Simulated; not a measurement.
AlN at several levels of theory

One geometry, relaxed with PBE, and single points on it; plane waves with PAW potentials, scalar-relativistic unless the row names spin-orbit coupling. No spin polarisation. Meshes are on the primitive cell of 4 atoms. Gaps are the least over mesh and band path; pressure is positive in compression. Smearing is Gaussian, 0.02 eV.

```cif
data_structure
_symmetry_space_group_name_H-M 'P6_3mc'
_symmetry_Int_Tables_number 186
_cell_length_a 3.1302
_cell_length_b 3.1302
_cell_length_c 5.0180
_cell_angle_alpha 90.000
_cell_angle_beta 90.000
_cell_angle_gamma 120.000
_cell_volume 42.58
loop_
_atom_site_label
_atom_site_type_symbol
_atom_site_symmetry_multiplicity
_atom_site_Wyckoff_symbol
_atom_site_fract_x
_atom_site_fract_y
_atom_site_fract_z
_atom_site_occupancy
Al1 Al 2 b 0.33333 0.66667 0.99923 1
N1 N 2 b 0.33333 0.66667 0.38077 1
```

```tsv
level	cutoff (eV)	k mesh	gap (eV)	pressure (GPa)	rough cost with bands (core-min)
PBE	420	12×12×6	4.03	0.0	1.3
```

Question: What do r2SCAN, PBEsol give on the same cell?

Answer:
| level | cutoff (eV) | k mesh | gap (eV) | pressure (GPa) | rough cost with bands (core-min) |
| --- | --- | --- | --- | --- | --- |
| r2SCAN | 500 | 12×12×6 | 4.67 | -4.6 | 1.6 |
| PBEsol | 420 | 12×12×6 | 3.95 | -3.4 | 1.4 |

Hardware for the timed runs behind this: one thread of Intel Xeon at 2.7 GHz. The hosts were shared with other jobs. The program was a development build.
